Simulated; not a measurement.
A run of the program:

File input.yaml:

```yaml
crystal:
  lattice:
    - [2.074, -5.74, 0.0]
    - [2.074, 5.74, 0.0]
    - [0.0, 0.0, 4.177]
  atoms:
    - { symbol: Sn, position: [0.12, 0.88, 0.75] }
    - { symbol: Sn, position: [0.88, 0.12, 0.25] }
    - { symbol: S, position: [0.349, 0.651, 0.75] }
    - { symbol: S, position: [0.651, 0.349, 0.25] }
hamiltonian:
  xc: r2scan
  pseudopotentials: { kind: paw }
kpoints:
  mp_grid: { grid: [7, 7, 7] }
  band_path:
    path:
      - [[0.0, 0.0, 0.0], [0.2826387658, 0.2826387658, 0.0], [0.0, 0.5, 0.0], [0.0, 0.5, 0.5], [0.2826387658, 0.2826387658, 0.5], [0.0, 0.0, 0.5], [0.0, 0.0, 0.0], [-0.5, 0.5, 0.0], [-0.2826387658, 0.7173612342, 0.0], [-0.2826387658, 0.7173612342, 0.5], [-0.5, 0.5, 0.5], [-0.5, 0.5, 0.0]]
      - [[0.0, 0.0, 0.5], [-0.5, 0.5, 0.5]]
    npoints: 14
scf:
  occupations: { method: fermi_dirac, width: 0.05 }
  n_extra_bands: 10
output:
  forces: true
  stress: true
  eigenvalues: true
  fatbands: false
```

Potentials or basis: built-in PAW.

The run is started by

```sh
$ dft run input.yaml --threads 2 --pin off --max-ram 5632MiB --backend cpu --events-out ev --progress --plain --runs-dir out
```

Hardware: 2 threads of Intel(R) Xeon(R) Platinum 8375C CPU @ 2.90GHz (Ice Lake), with other jobs on the host.

Q: How long does it take, and how much memory?

A: It took 15 s on 2 threads of Intel(R) Xeon(R) Platinum 8375C CPU @ 2.90GHz (Ice Lake), with other jobs on the host, peak memory 0.81 GiB. Counts: scf iterations 7, plane waves 2541, k points 64, bands 30.
